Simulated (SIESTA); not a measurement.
# TaCo under changes of volume

One of the cells (14.445 Å³/atom); the others are scaled copies at fixed shape and fractional positions:

```
Ta Co
1.0
     3.06840    0.00000    0.00000
     0.00000    3.06840    0.00000
     0.00000    0.00000    3.06840
Ta Co
1 1
Direct
  0.00000 0.00000 0.00000
  0.50000 0.50000 0.50000
```

The cell comes from a database or a generator and needn't be the stable form of this composition.

| Item | Value |
| --- | --- |
| Program | SIESTA 5.4.2 |
| Functional | PBEsol |
| Potentials or basis | PseudoDojo 0.4 standard (PBEsol files) |
| Basis | DZP (energy shift 0.003 Ry; two zetas on semicore shells) |
| Grid cutoff | 800 Ry |
| Energy shift | 0.003 Ry |
| k mesh | 7 × 7 × 7 |
| Occupations | fermi-dirac, width 0.05 eV |
| Spin | collinear spin, ferromagnetic start |
| Starting moments | [0.0, 2.0] μB |

```csv
volume (Å³/atom),energy over the lowest point (meV/atom),pressure (GPa),moment (μB per cell)
13.578,12.05,8.2,1.49
13.867,1.35,2.8,1.60
14.156,0.00,-1.7,1.67
14.445,?,?,?
14.733,20.35,-10.0,1.75
15.022,41.48,-13.7,1.77
15.311,68.77,-16.8,1.79
```

Q: What does the run at 14.445 Å³/atom give?

A: Energy over the lowest point 6.34 meV/atom; pressure -5.9 GPa; moment 1.72 μB per cell.

Worked out: A Birch-Murnaghan fit of order 3 (a polynomial in V^(-2/3)) to the other rows has its minimum at 14.07 Å³/atom with B0 = V·E''(V) = 227 GPa and B' = 3.1. It gives 6.42 meV/atom at 14.445 Å³/atom, against the run's 6.34, and -dE/dV = -5.8 GPa, against -5.9. A parabola through the other rows of the moment, of slope 0.163 μB per Å³/atom there, gives 1.72 μB, against the run's 1.72.

Energies are extrapolated to zero smearing.

Caveats: short orbitals over semicore shells can move pressures by several GPa; the basis of atomic orbitals isn't converged, which shifts pressures, moduli and gaps.

Run times: 7 timed runs behind this (PBEsol single point; inputs of 2 atoms) took 80 s to 2.1 min of wall time each (median 85 s), on one thread of Intel Xeon 6975P-C (Granite Rapids). Launch command of the longest: `siesta TaCo.fdf > TaCo.out 2>&1`. The hosts were shared with other jobs, which can slow a run.
